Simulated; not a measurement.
YSn3:

```
Sn Y
1.0
     4.70033    0.00000    0.00000
     0.00000    4.70033    0.00000
     0.00000    0.00000    4.70033
Sn Y
3 1
Direct
  0.00000 0.50000 0.50000
  0.50000 0.00000 0.50000
  0.50000 0.50000 0.00000
  0.00000 0.00000 0.00000
```

The cell is a database's computed one.

Base run:

```yaml
Program: an electronic-structure code
Functional: PBEsol
Potentials_or_basis: all-electron LAPW, scalar-relativistic
Cutoff: 165 eV
Density_cutoff: 662 eV
Basis_error_allowed: 0.001 eV/atom
k_mesh: 6 × 6 × 6
Occupations: fermi-dirac, width 0.05 eV
Spin: no spin polarisation
```

Its results: pressure -1.9 GPa.

**Question.** The run is repeated on the same cell with these changes: functional from PBEsol to LDA; basis error allowed from 0.001 eV/atom to 0.002 eV/atom. What comes out?

**Answer.** Pressure -3.7 GPa.

Not every run made on this cell is shown here.

Wall times with 4 atoms in the input: PBEsol single point, 8.5 s on 2 threads of Arm Neoverse V2; LDA band structure, 26 s on 2 threads of Intel Xeon at 2.5 GHz (Skylake/Cascade Lake). This isn't a like-for-like benchmark. The hosts were shared, and the program was a development build.
